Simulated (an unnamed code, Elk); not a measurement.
# ZrC: eigenvalues along the path

```yaml
crystal:
  lattice:
    - [0.00000, 2.36577, 2.36577]
    - [2.36577, 0.00000, 2.36577]
    - [2.36577, 2.36577, 0.00000]
  atoms:
    - { symbol: Zr, position: [0.50000, 0.50000, 0.50000] }
    - { symbol: C, position: [0.00000, 0.00000, 0.00000] }
```

Atoms are numbered in the order listed.

The cell is a measured one (Crystallography Open Database entry 1562921); the temperature and pressure of the measurement aren't taken into account, and nothing was relaxed. The listed cell was then made from it by scaling, straining or moving an atom.

Method: Elk 11.2.3 with local patches, DFT, PBE, all-electron APW+lo, Dirac cores, scalar-relativistic bands.

The runs use a Γ-centred 11×11×11 k mesh, Fermi–Dirac smearing of 0.0272 eV, R·Kmax = 8 on the mean sphere radius, lmax = 10, no spin polarisation; the unnamed code's LAPW agrees with Elk's plain run of this crystal in finding no gap (where the two part, Elk's levels and gaps are left out).

Path points, in fractions of the reciprocal vectors: Γ (0.000, 0.000, 0.000), X (0.500, 0.000, 0.500), U (0.625, 0.250, 0.625), K (0.375, 0.375, 0.750), L (0.500, 0.500, 0.500), W (0.500, 0.250, 0.750). Levels in eV from the Fermi level; bands 5 to 14, counted from the lowest band of the run. The gap is zero.

```
# k(1/Å) point b5 b6 b7 b8 b9 b10 b11 b12 b13 b14
0.000 Γ -11.31 0.89 0.89 0.89 1.03 1.03 1.03 2.71 2.71 7.03
0.190 - -11.16 -0.32 0.26 0.26 0.82 1.88 1.88 2.78 3.87 7.40
0.379 - -10.77 -1.88 -0.19 -0.19 0.30 2.94 2.94 2.97 5.16 8.60
0.569 - -10.30 -2.98 -0.40 -0.40 -0.33 3.26 4.03 4.03 6.03 10.23
0.759 - -9.99 -3.39 -0.91 -0.40 -0.40 3.62 4.92 4.92 6.76 11.43
0.949 - -9.96 -3.09 -1.37 -0.26 -0.26 3.96 5.40 5.40 7.41 11.46
1.138 - -10.07 -2.47 -1.66 -0.09 -0.09 4.22 5.50 5.50 7.77 10.48
1.328 X -10.13 -2.15 -1.76 -0.02 -0.02 4.31 5.49 5.49 7.75 10.19
1.484 - -10.05 -2.19 -1.93 -0.32 0.13 4.77 5.40 5.47 7.73 10.40
1.641 - -9.84 -2.41 -2.26 -0.95 0.61 5.14 5.40 5.85 7.60 11.03
1.797 U -9.53 -3.07 -2.36 -1.61 1.43 4.73 5.24 7.19 7.30 11.86
1.960 - -9.42 -3.24 -2.39 -1.90 1.96 4.32 5.29 7.21 7.45 12.06
2.123 - -9.34 -3.33 -2.42 -2.14 2.76 3.60 5.38 7.19 7.45 12.17
2.285 - -9.34 -3.33 -2.42 -2.14 2.76 3.60 5.38 7.19 7.45 12.17
2.448 - -9.42 -3.24 -2.39 -1.90 1.96 4.32 5.29 7.21 7.45 12.06
2.611 K -9.53 -3.07 -2.36 -1.61 1.43 4.73 5.24 7.19 7.30 11.86
2.787 - -9.19 -3.78 -2.42 -2.19 2.66 4.14 4.94 6.81 8.70 11.83
2.963 - -9.03 -4.18 -2.52 -2.38 3.49 3.95 4.51 6.25 9.76 10.36
3.139 - -9.21 -4.05 -2.56 -2.19 2.83 3.99 4.55 5.75 9.43 9.76
3.315 - -9.70 -3.40 -2.30 -1.83 2.23 3.43 4.04 5.14 8.68 9.35
3.491 - -10.29 -2.42 -1.74 -1.28 1.72 2.86 3.11 4.45 7.06 8.94
3.667 - -10.82 -1.25 -0.90 -0.59 1.34 2.24 2.28 3.78 5.30 8.09
3.843 - -11.18 -0.04 0.14 0.18 1.11 1.58 1.66 3.10 3.66 7.33
4.019 Γ -11.31 0.89 0.89 0.89 1.03 1.03 1.03 2.71 2.71 7.03
4.211 - -11.15 -0.16 0.09 0.09 1.32 1.32 1.72 3.54 3.54 7.37
4.402 - -10.72 -1.46 -0.92 -0.92 1.78 1.78 2.21 5.03 5.03 8.15
4.594 - -10.08 -2.77 -1.78 -1.78 2.47 2.47 2.70 6.64 6.64 8.82
4.786 - -9.34 -3.95 -2.41 -2.41 3.29 3.29 3.39 8.18 8.18 8.60
4.977 - -8.65 -4.88 -2.80 -2.80 4.03 4.03 4.35 7.45 9.41 9.41
5.169 L -8.33 -5.28 -2.93 -2.93 4.35 4.35 5.16 6.48 9.94 9.94
5.326 - -8.42 -5.16 -2.87 -2.86 4.06 4.32 5.07 6.94 9.76 9.77
5.482 - -8.66 -4.80 -2.72 -2.68 3.59 4.11 4.99 7.73 9.29 9.55
5.639 - -8.95 -4.27 -2.56 -2.42 3.27 3.69 5.10 7.84 8.60 10.19
5.795 - -9.22 -3.66 -2.45 -2.21 3.15 3.32 5.30 7.41 7.82 11.50
5.952 - -9.41 -3.05 -2.41 -2.21 3.16 3.18 5.46 7.02 7.14 12.81
6.108 W -9.47 -2.66 -2.40 -2.40 3.19 3.19 5.50 6.87 6.87 13.39
6.274 - -9.58 -2.36 -2.34 -2.34 2.12 4.18 5.50 6.32 7.30 12.57
6.440 - -9.83 -2.27 -2.17 -1.52 1.11 4.93 5.50 5.61 7.59 11.28
6.606 - -10.05 -2.19 -1.92 -0.53 0.32 4.78 5.36 5.49 7.73 10.44
6.772 X -10.13 -2.15 -1.76 -0.02 -0.02 4.31 5.49 5.49 7.75 10.19
```

Wall-clock times with 2 atoms in the input: unnamed code, 26 s, on one thread of Arm Neoverse N1 or Arm Neoverse V2. The hosts were shared, so the times are rough. The unnamed code was a development build.
